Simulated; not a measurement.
# SnIr (P6_3/mmc): notebook

Runs on SnIr. Level: PBEsol. Tasks: single point, equation of state.

All numbers are computed with an electronic-structure code; they aren't measurements. Logs are shortened: lines on timing, memory, paths and dates and some standing lists are left out, and cuts for length are marked.

## (1) The crystal as given

It takes space group P6_3/mmc (No. 194, hexagonal). The conventional cell has a = 3.980 Å, b = 3.980 Å, c = 5.556 Å, α = 90.00°, β = 90.00°, γ = 120.00°. Ir (site symmetry -3m) is surrounded by 6 Sn at 2.69 Å and 2 Ir at 2.78 Å. Sn (site symmetry -6m2) is surrounded by 6 Ir at 2.69 Å.

## (2) Single point, PBEsol, 17.91 Å³/atom (volume scaled by 0.94)

File input.yaml:

```yaml
crystal:
  lattice:
    - [3.8987527127, 0.0, 0.0]
    - [-1.9493763563, 3.3764188923, 0.0]
    - [0.0, 0.0, 5.44258042]
  atoms:
    - { symbol: Ir, position: [0.0, 0.0, 0.5] }
    - { symbol: Ir, position: [0.0, 0.0, 0.0] }
    - { symbol: Sn, position: [0.6666666667, 0.3333333333, 0.75] }
    - { symbol: Sn, position: [0.3333333333, 0.6666666667, 0.25] }
kpoints:
  mp_grid: { grid: [8, 8, 5] }
scf:
  occupations: { method: fermi_dirac, width: 0.05 }
hamiltonian:
  xc: pbesol
  pseudopotentials: { kind: all_electron, lapw: { basis_error: 0.002 } }
output:
  forces: true
  stress: true
  eigenvalues: true
```

Potentials or basis: all-electron LAPW, scalar-relativistic.

Started as:

```
> dft run input.yaml --threads 2 --pin off --max-ram 6144MiB --backend cpu --events-out ev --progress --plain --runs-dir out
```

The log of the run:

```text
Warning: RAYON_NUM_THREADS=2 ignored (pool sized by the plan → 2); use --threads N
LAPW: plane waves up to 8.575 Å⁻¹, error target 2.0e-3 eV per atom; small_component_spin mean_spin; Sn in spheres of 1.310 Å, 22 of its electrons in bands, Dirac shells []; Ir in spheres of 1.321 Å, 41 of its electrons in bands, Dirac shells [] (how accurate: hamiltonian.pseudopotentials.lapw.basis_error, Limitations)
Engine: dft, aarch64-unknown-linux-gnu
Pseudopotentials: kind: all_electron
Pseudopotential: Ir, LAPW, valence charge 41, lapw/all_electron/scalar/gaussian/Ir, Koelling and Harmon's equation, gaussian nucleus
Pseudopotential: Sn, LAPW, valence charge 22, lapw/all_electron/scalar/gaussian/Sn, Koelling and Harmon's equation, gaussian nucleus
Functional definition: PBEsol
  exchange = pbesol_x
  correlation = pbesol_c
Crystal: 4 atoms, lattice volume = 71.645 Å³
Basis set: ecut = 280.176572390709 eV, 759 PW (Γ), exchange–correlation at level 2
Bands: 76, of which v1, the nominal top of the filled ones, is band 63 counted from 1 (62 counted from 0)
Symmetry: 24 space group operations
Space group: P63/mmc (ITA 194), of the structure as read, at distance tolerance 4.2e-5 Å
k-points: 30 of 320
Non-local potential: Ir, projectors of the file, none
Non-local potential: Sn, projectors of the file, none
Initial density: superposition of atomic densities (chi_scale 0.1, normalization cell, long waves kept (reshape's long-wave potential 0.00 eV rms))
Initial wavefunctions: plane waves of lowest kinetic energy (no species holds an atomic orbital)
Functional: x = pbesol(κ = 0.804, μ = 0.12345679012345678), c = pbesol(β = 0.046)
iter 1 solved again at ethr=2.13e-3 eV; its pass at ethr=1.00e-1 eV (dr2=2.69e0 eV) is discarded
SCF iter   1: F=—  HF=-1305811.132939 eV  |F-HF|=—  |Δ(HF+E_count)|=         —  Δρ=4.15e-2  dr2=2.69e0  ethr=2.13e-3  ⟨swp⟩=2.0  Hψ=14460  notcnv=0
preconditioner: auto → LDOS  [metal: Δε(μ)=0.111 eV  Ē_g=18.720 eV  σ=0.050 eV  W_gap=0.50  n_scr=34 (ndim 8)  ℏωp=29.8 eV  f_vac=0.027  D(μ)=1.09/eV (n_scr^D=2)  β→1.0]
SCF iter   2: F=—  HF=-1305810.846384 eV  |F-HF|=—  |Δ(HF+E_count)|=   2.87e-1  Δρ=3.04e-2  dr2=1.34e0  ethr=2.13e-3  ⟨swp⟩=3.0  Hψ=7174  notcnv=0
iter 3 solved again at ethr=1.66e-5 eV; its pass at ethr=1.06e-3 eV (dr2=2.09e-2 eV) is discarded
SCF iter   3: F=—  HF=-1305810.125852 eV  |F-HF|=—  |Δ(HF+E_count)|=   7.21e-1  Δρ=3.99e-3  dr2=2.10e-2  ethr=1.66e-5  ⟨swp⟩=2.0  Hψ=11299  notcnv=0
SCF iter   4: F=—  HF=-1305810.114020 eV  |F-HF|=—  |Δ(HF+E_count)|=         —  Δρ=8.16e-4  dr2=2.68e-4  ethr=1.66e-5  ⟨swp⟩=2.0  Hψ=6516  notcnv=0
the basis was enlarged: its passes take 589.7 KiB over the memory plan, 2 of 2 planned eigensolver slots
SCF iter   5: F=—  HF=-1305810.112122 eV  |F-HF|=—  |Δ(HF+E_count)|=   1.90e-3  Δρ=4.24e-4  dr2=5.95e-5  ethr=2.12e-7  ⟨swp⟩=2.5  Hψ=6530  notcnv=0
SCF iter   6: F=—  HF=-1305810.112150 eV  |F-HF|=—  |Δ(HF+E_count)|=   2.80e-5  Δρ=1.07e-4  dr2=3.92e-6  ethr=4.73e-8  ⟨swp⟩=2.0  Hψ=6517  notcnv=0
SCF iter   7: F=—  HF=-1305810.112149 eV  |F-HF|=—  |Δ(HF+E_count)|=   6.91e-7  Δρ=3.15e-5  dr2=3.46e-7  ethr=3.11e-9  ⟨swp⟩=2.2  Hψ=6522  notcnv=0
SCF iter   8: F=-1305810.112149 eV  HF=-1305810.112149 eV  |F-HF|=9.31e-10  |Δ(HF+E_count)|=   2.39e-7  Δρ=4.21e-6  dr2=7.22e-9  ethr=2.75e-10  ⟨swp⟩=3.0  Hψ=6621  notcnv=0
SCF 1 converged in 8 iterations: F = -1305810.112149 eV  dr2 = 7.22e-9
SCF converged after 8 iterations
Free energy (F): -1305810.112149 eV
Harris-Foulkes:  -1305810.112149 eV  (|F-HF|=9.31e-10)
Internal energy: -1305810.099763 eV  (E = F + TS)
E sigma→0 (E₀):  -1305810.105956 eV
Entropy (-TS):   -0.012386 eV (-3.096 meV/atom)
Fermi energy:    22.650186 eV
--- Per-component energies (eV) ---
  E_band       = -7386.033116
  E_kinetic    = 1450642.215333
  E_xc         = -27528.909832
  E_electrostatic = -2728923.405264  (all electrons and nuclei)
  E_smearing   = -0.012386  (= −TS)
  E_closure    = 0.000000  (closes the sum)
  E_atoms      = -1305780.670163  (free atoms, spherical and without spin; not in F)
  Σ components = -1305810.112149   (vs F -1305810.112149, Δ=0.00e0)
  Basis errors (estimates in eV, not in F): energy 6.9e-4 per atom: plane waves 6.0e-4 (3.3e-4 summed), levels above the bands 2.0e-102, relativity 6.1e-8, radial functions 8.3e-5, core shells 9.3e-7; eigenvalues (radial functions only) 3.1e-6; not estimated: angular momenta, meshes, grids; target (lapw.basis_error) 2.0e-3; muffin-tin radii Sn 1.310 Å, Ir 1.321 Å
--- Forces (eV/Å), atoms counted from 1 ---
  atom   1  Ir     0.00000000     0.00000000     0.00000000
  atom   2  Ir     0.00000000     0.00000000     0.00000000
  atom   3  Sn    -0.00000000    -0.00000000    -0.00000000
  atom   4  Sn     0.00000000     0.00000000     0.00000000
  max |Σ_I F_I| component: 4.63e-18 eV/Å
--- Stress (GPa, compression-positive) ---
       13.057980      -0.000000       0.000000
       -0.000000      13.057980      -0.000000
        0.000000      -0.000000      17.470121
  P = ⅓ Tr σ = 14.5287 GPa (145.287 kbar)
--- Band table (eV; the first three rows and the last of 30) ---
  k-point 0: bands = ["-261.3036", "-261.3036", "-261.3036", "-261.3036", "-261.2933", "-261.2933", "-261.2516", "-261.2516", "-261.2516", "-261.2516", "-106.1548", "-106.1547", "-68.8629", "-68.8409", "-62.0234", "-62.0224", "-61.9895", "-61.9895", "-61.9892", "-61.9892", "-33.2125", "-33.2088", "-33.1790", "-33.1790", "-33.1765", "-33.1765", "-33.1680", "-33.1679", "-33.1501", "-33.1501", "-33.1490", "-33.1490", "-33.1396", "-33.1367", "-26.0695", "-25.7846", "-25.7846", "-25.7412", "-25.7412", "-25.6429", "1.4913", "1.4913", "1.5675", "1.5675", "1.5977", "1.6046", "1.6111", "1.6111", "1.6354", "1.6354", "10.9434", "16.2454", "16.3189", "17.9188", "17.9685", "17.9685", "19.5358", "19.5358", "20.5635", "20.5635", "22.2034", "22.2034", "25.6399", "25.6399", "25.8441", "27.4738", "28.1333", "30.3084", "30.3084", "30.3314", "30.3314", "31.7314", "32.8101", "33.4050", "33.4050", "33.7710"]
  k-point 1: bands = ["-261.3036", "-261.3036", "-261.3036", "-261.3036", "-261.2933", "-261.2933", "-261.2516", "-261.2516", "-261.2516", "-261.2516", "-106.1548", "-106.1547", "-68.8608", "-68.8430", "-62.0233", "-62.0225", "-61.9895", "-61.9895", "-61.9892", "-61.9892", "-33.2122", "-33.2092", "-33.1788", "-33.1788", "-33.1768", "-33.1768", "-33.1680", "-33.1679", "-33.1500", "-33.1500", "-33.1491", "-33.1491", "-33.1394", "-33.1370", "-26.0297", "-25.7805", "-25.7805", "-25.7453", "-25.7453", "-25.6846", "1.5039", "1.5039", "1.5701", "1.5701", "1.5989", "1.6045", "1.6079", "1.6079", "1.6230", "1.6230", "11.1885", "14.5237", "18.0973", "18.1654", "18.1654", "18.2106", "19.6938", "19.6938", "20.2562", "20.2562", "21.6908", "21.6908", "24.9694", "26.3792", "26.3792", "27.1614", "27.9724", "30.0574", "30.0574", "30.5865", "30.5865", "31.5393", "32.7347", "32.8326", "32.9503", "32.9503"]
  k-point 2: bands = ["-261.3036", "-261.3036", "-261.3036", "-261.3036", "-261.2933", "-261.2933", "-261.2516", "-261.2516", "-261.2516", "-261.2516", "-106.1548", "-106.1547", "-68.8553", "-68.8485", "-62.0231", "-62.0227", "-61.9894", "-61.9894", "-61.9893", "-61.9893", "-33.2112", "-33.2101", "-33.1781", "-33.1781", "-33.1774", "-33.1774", "-33.1680", "-33.1680", "-33.1498", "-33.1498", "-33.1494", "-33.1494", "-33.1387", "-33.1378", "-25.9246", "-25.7928", "-25.7696", "-25.7696", "-25.7562", "-25.7562", "1.5363", "1.5363", "1.5686", "1.5686", "1.5988", "1.5988", "1.6001", "1.6001", "1.6015", "1.6036", "11.9026", "13.0351", "18.7220", "18.7220", "18.9264", "19.2496", "19.5136", "19.5136", "20.1487", "20.1487", "20.8483", "20.8483", "24.2654", "25.3605", "27.8140", "27.8140", "28.8365", "29.1814", "29.1814", "30.0724", "31.2588", "31.2588", "32.0853", "32.0853", "32.7319", "32.8166"]
  k-point 29: bands = ["-261.3036", "-261.3036", "-261.3036", "-261.3036", "-261.2933", "-261.2933", "-261.2516", "-261.2516", "-261.2516", "-261.2516", "-106.1548", "-106.1547", "-68.8552", "-68.8483", "-62.0230", "-62.0230", "-61.9895", "-61.9895", "-61.9894", "-61.9893", "-33.2112", "-33.2101", "-33.1782", "-33.1781", "-33.1774", "-33.1774", "-33.1680", "-33.1680", "-33.1498", "-33.1498", "-33.1494", "-33.1494", "-33.1386", "-33.1377", "-25.9231", "-25.7921", "-25.7772", "-25.7747", "-25.7631", "-25.7610", "1.5261", "1.5407", "1.5426", "1.5780", "1.6000", "1.6082", "1.6209", "1.6260", "1.6542", "1.6551", "14.6152", "14.6761", "17.0824", "17.5737", "18.0250", "18.8104", "19.4114", "19.5281", "20.2437", "20.6415", "20.7220", "21.0546", "22.2435", "22.6428", "23.2391", "23.9971", "29.2922", "29.2957", "31.2071", "31.3988", "32.1462", "33.1233", "33.6038", "34.2300", "35.1810", "35.2552"]
```

Wall time 27 s (2 threads of Arm Neoverse V1, shared host); peak memory 0.6 GiB.

Results:

- Free energy: -1305810.1121 eV
- Pressure: 14.5 GPa
- Band gap on the k mesh: none (metal or under the smearing width)

## (3) Single point, PBEsol, 18.29 Å³/atom (volume scaled by 0.96)

input.yaml, as its differences from that of step 2:

```diff
@@ -2,5 +2,5 @@
   lattice:
-    - [3.8987527127, 0.0, 0.0]
-    - [-1.9493763563, 3.3764188923, 0.0]
-    - [0.0, 0.0, 5.44258042]
+    - [3.9262096223, 0.0, 0.0]
+    - [-1.9631048112, 3.4001972736, 0.0]
+    - [0.0, 0.0, 5.480909714]
   atoms:
```

Potentials or basis: all-electron LAPW, scalar-relativistic.

Started as:

```
> dft run input.yaml --threads 2 --pin off --max-ram 6144MiB --backend cpu --events-out ev --progress --plain --runs-dir out
```

It took 27 s on 2 threads of Arm Neoverse V1, shared host; peak memory 0.6 GiB.

Results (log left out):

```
Free energy            : -1305810.2266 eV
Pressure               : 9.6 GPa
Band gap on the k mesh : none (metal or under the smearing width)
```

## (4) Single point, PBEsol, 18.67 Å³/atom (volume scaled by 0.98)

input.yaml, as its differences from that of step 3:

```diff
@@ -2,5 +2,5 @@
   lattice:
-    - [3.9262096223, 0.0, 0.0]
-    - [-1.9631048112, 3.4001972736, 0.0]
-    - [0.0, 0.0, 5.480909714]
+    - [3.9532877857, 0.0, 0.0]
+    - [-1.9766438929, 3.423647651, 0.0]
+    - [0.0, 0.0, 5.5187102858]
   atoms:
```

Started as:

```
> dft run input.yaml --threads 2 --pin off --max-ram 6144MiB --backend cpu --events-out ev --progress --plain --runs-dir out
```

It took 26 s on 2 threads of Arm Neoverse V1, shared host; peak memory 0.59 GiB.

The run converged. Its results:

```
Free energy            : -1305810.2970 eV
Pressure               : 5.3 GPa
Band gap on the k mesh : none (metal or under the smearing width)
```

## (5) Single point, PBEsol, 19.05 Å³/atom

input.yaml, as its differences from that of step 4:

```diff
@@ -2,5 +2,5 @@
   lattice:
-    - [3.9532877857, 0.0, 0.0]
-    - [-1.9766438929, 3.423647651, 0.0]
-    - [0.0, 0.0, 5.5187102858]
+    - [3.98, 0.0, 0.0]
+    - [-1.99, 3.4467811071, 0.0]
+    - [0.0, 0.0, 5.556]
   atoms:
```

Started as:

```
> dft run input.yaml --threads 2 --pin off --max-ram 6144MiB --backend cpu --events-out ev --progress --plain --runs-dir out
```

Wall time 26 s (2 threads of Arm Neoverse V1, shared host); peak memory 0.59 GiB.

It converged, with:

* Free energy: -1305810.3284 eV
* Pressure: 1.4 GPa
* Band gap on the k mesh: none (metal or under the smearing width)

## (6) Single point, PBEsol, 19.44 Å³/atom (volume scaled by 1.02)

input.yaml, as its differences from that of step 5:

```diff
@@ -2,5 +2,5 @@
   lattice:
-    - [3.98, 0.0, 0.0]
-    - [-1.99, 3.4467811071, 0.0]
-    - [0.0, 0.0, 5.556]
+    - [4.006358384, 0.0, 0.0]
+    - [-2.003179192, 3.4696081373, 0.0]
+    - [0.0, 0.0, 5.5927957743]
   atoms:
```

Potentials or basis: all-electron LAPW, scalar-relativistic.

Started as:

```
> dft run input.yaml --threads 2 --pin off --max-ram 6144MiB --backend cpu --events-out ev --progress --plain --runs-dir out
```

It took 26 s on 2 threads of Arm Neoverse V1, shared host; peak memory 0.59 GiB.

It converged, with:

```yaml
Free_energy: -1305810.3250 eV
Pressure: -2.0 GPa
Band_gap_on_the_k_mesh: none (metal or under the smearing width)
```

## (7) Single point, PBEsol, 19.82 Å³/atom (volume scaled by 1.04)

input.yaml, as its differences from that of step 6:

```diff
@@ -2,5 +2,5 @@
   lattice:
-    - [4.006358384, 0.0, 0.0]
-    - [-2.003179192, 3.4696081373, 0.0]
-    - [0.0, 0.0, 5.5927957743]
+    - [4.0323744272, 0.0, 0.0]
+    - [-2.0161872136, 3.4921386916, 0.0]
+    - [0.0, 0.0, 5.6291136476]
   atoms:
```

Started as:

```
> dft run input.yaml --threads 2 --pin off --max-ram 6144MiB --backend cpu --events-out ev --progress --plain --runs-dir out
```

Run time: 26 s. Hardware: 2 threads of Arm Neoverse V1, shared host; peak memory 0.59 GiB.

It converged, with:

```yaml
Free_energy: -1305810.2909 eV
Pressure: -5.1 GPa
Band_gap_on_the_k_mesh: none (metal or under the smearing width)
```

## (8) Single point, PBEsol, 20.20 Å³/atom (volume scaled by 1.06)

input.yaml, as its differences from that of step 7:

```diff
@@ -2,5 +2,5 @@
   lattice:
-    - [4.0323744272, 0.0, 0.0]
-    - [-2.0161872136, 3.4921386916, 0.0]
-    - [0.0, 0.0, 5.6291136476]
+    - [4.0580590332, 0.0, 0.0]
+    - [-2.0290295166, 3.5143822129, 0.0]
+    - [0.0, 0.0, 5.6649688414]
   atoms:
```

Started as:

```
> dft run input.yaml --threads 2 --pin off --max-ram 6144MiB --backend cpu --events-out ev --progress --plain --runs-dir out
```

Run time: 26 s. Hardware: 2 threads of Arm Neoverse V1, shared host; peak memory 0.59 GiB.

Results (log left out):

```
Free energy            : -1305810.2293 eV
Pressure               : -7.8 GPa
Band gap on the k mesh : none (metal or under the smearing width)
```

## (9) Equation of state, PBEsol

Potentials or basis: all-electron LAPW, scalar-relativistic.

This step only gathers the single runs of the series.

Results:

| Item | Value |
| --- | --- |
| Equilibrium volume | 19.20 Å³/atom |
| Bulk modulus at fixed shape and positions | 175 GPa |
| Pressure derivative of the bulk modulus | 5.0 |

Energy against volume, from the lowest point:
| volume (Å³/atom) | energy (meV/atom) |
| --- | --- |
| 17.911 | 54.06 |
| 18.292 | 25.45 |
| 18.673 | 7.85 |
| 19.055 | 0.00 |
| 19.436 | 0.84 |
| 19.817 | 9.38 |
| 20.198 | 24.76 |

Caveat: the cell was scaled at fixed shape and fractional positions, which overstates the stiffness of a crystal with free parameters, most of all of layers and chains. Spin-orbit coupling is left out, which matters for the levels of Ir.
